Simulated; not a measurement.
**ZrGeS: properties at the relaxed cell**

The task here is to estimate one member of a computed series from the others.

Program: an electronic-structure code. Level of theory: DFT r2SCAN, scalar-relativistic, plane waves, PAW. These are calculated values, not measurements.

1 further run of the same task is left out (set aside as unsound or not needed). Runs told in other sessions of the task aren't counted.

## The starting structure

Symmetry: P4/nmm, No. 129, tetragonal system. Conventional cell: a = 3.637 Å, b = 3.637 Å, c = 8.078 Å, α = 90.00°, β = 90.00°, γ = 90.00°. Zr (site symmetry 4mm) has 5 S at 2.71 to 2.80 Å and 4 Ge at 2.87 Å in its first shell of neighbours. Ge (site symmetry -4m2) is surrounded by 4 Ge at 2.57 Å and 4 Zr at 2.87 Å. S (site symmetry 4mm) is surrounded by 5 Zr at 2.71 to 2.80 Å.

Coordinates:

```cif
data_structure
_symmetry_space_group_name_H-M 'P4/nmm:1'
_symmetry_Int_Tables_number 129
_cell_length_a 3.6374
_cell_length_b 3.6374
_cell_length_c 8.0783
_cell_angle_alpha 90.000
_cell_angle_beta 90.000
_cell_angle_gamma 90.000
_cell_volume 106.88
loop_
_atom_site_label
_atom_site_type_symbol
_atom_site_symmetry_multiplicity
_atom_site_Wyckoff_symbol
_atom_site_fract_x
_atom_site_fract_y
_atom_site_fract_z
_atom_site_occupancy
Zr1 Zr 2 c 0.00000 0.50000 0.27458 1
Ge1 Ge 2 a 0.00000 0.00000 0.00000 1
S1 S 2 c 0.00000 0.50000 0.62141 1
```

This cell was relaxed beforehand with the same method: volume 17.81 Å³/atom, gap on the mesh none (metal).

The first run:

The input, input.yaml:

```yaml
crystal:
  lattice:
    - [3.6006333279, 0.0, 0.0]
    - [0.0, 3.6006333279, 0.0]
    - [0.0, 0.0, 7.9967194727]
  atoms:
    - { symbol: Zr, position: [0.0, 0.5, 0.27458241] }
    - { symbol: Zr, position: [0.5, 0.0, 0.72541759] }
    - { symbol: Ge, position: [0.0, 0.0, 0.0] }
    - { symbol: Ge, position: [0.5, 0.5, 0.0] }
    - { symbol: S, position: [0.0, 0.5, 0.6214082044] }
    - { symbol: S, position: [0.5, 0.0, 0.3785917956] }
basis:
  ecutwfc: 500
kpoints:
  mp_grid: { grid: [10, 10, 6] }
hamiltonian:
  xc: r2scan
scf:
  occupations: { method: gaussian, width: 0.1 }
output:
  forces: true
  stress: true
  eigenvalues: true
relax:
  adjacent_minimum: "off"
  f_tol: 0.01
  max_steps: 30
  cell: { stress_tol: 0.1, fix: [volume] }
```

On the command line:

```sh
$ dft run input.yaml --threads 2 --pin off --max-ram 5120MiB --backend cpu --events-out ev --progress --plain --runs-dir out
```

Steps of the session up to this table: The cell scaled to 0.97 of its volume; The cell scaled to 1.03 of its volume; Volume × 0.94; Point at V/V0 = 1.06; The cell scaled to 0.91 of its volume; The cell scaled to 1.10 of its volume; The cell scaled to 0.88 of its volume.

One of the session's tables, all rows but one given; the rest of the session is left out.

It belongs to the step «Fit of the equation of state». 

```
volume (Å³/atom)  energy above the lowest point (meV/atom)  pressure (GPa)
          15.676                                     127.6           21.44
          16.210                                      67.7           14.72
          16.745                                      28.4            9.00
          17.279                                       6.7            4.14
          17.813                                       0.0            0.00
          18.348                                         ?               ?
          18.882                                      22.8           -6.48
          19.595                                      59.1           -9.68
```

Estimate the missing values for volume (Å³/atom) = 18.348.

Worked estimate for «energy above the lowest point (meV/atom)». A straight line through the neighbours (17.813, 0.0) and (18.882, 22.8) gives 0.0 + (22.8 − 0.0) × (18.348 − 17.813) / (18.882 − 17.813) = 11.4; a parabola fitted to 4 rows on both sides gives 6.2.

**Answer.** energy above the lowest point (meV/atom): 6.0; pressure (GPa): -3.51. In «energy above the lowest point (meV/atom)» the line misses by +5.4 and the parabola by +0.2.

Wall-clock times with 6 atoms in the input, where recorded: r2SCAN fixed-volume relaxation (6 runs), 76 s to 2.8 min each; r2SCAN cell relaxation, 2.9 min. They ran on 2 threads of Arm Neoverse V1 or virtual AMD Turin (Zen 5). This isn't a like-for-like benchmark. The hosts were shared with other jobs. The program was a development build.
